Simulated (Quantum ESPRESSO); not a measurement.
AlP:

```
CELL_PARAMETERS angstrom
0.00000 2.72550 2.72550
2.72550 0.00000 2.72550
2.72550 2.72550 0.00000
ATOMIC_POSITIONS crystal
P 0.75000 0.75000 0.75000
Al 0.00000 0.00000 0.00000
```

* Program: Quantum ESPRESSO 7.5
* Task: phonons
* Functional: PBEsol
* Potentials or basis: PseudoDojo 0.4.1 SR PBEsol standard
* Cutoff: 599 eV
* Density cutoff: 2395 eV
* k mesh: 6 × 6 × 6, shifted
* Occupations: fermi-dirac, width 0.05 eV
* Spin: no spin polarisation
* Mixing beta: 0.5
* Most SCF iterations: 120
* SCF threshold: 4e-10 Ry

The cell and the atoms were relaxed first, to 20.45 Å³/atom (a = 3.867 Å, b = 3.867 Å, c = 3.867 Å, α = 60.00°, β = 60.00°, γ = 60.00°), and the response was taken there.

The first run showed a gap, so the response started from a second, tighter run with fixed occupations.

Question: How polar is the lattice: what are the Born charges, the two dielectric constants and the LO-TO splitting?

Answer: Born charges ±2.21 e; dielectric constants 8.31 (electrons alone) and 10.46 (static); transverse and longitudinal modes at 436 and 489 cm⁻¹.

The PBEsol phonon run behind this needed 64 s on one thread of Arm Neoverse V1. The host was shared with other jobs.
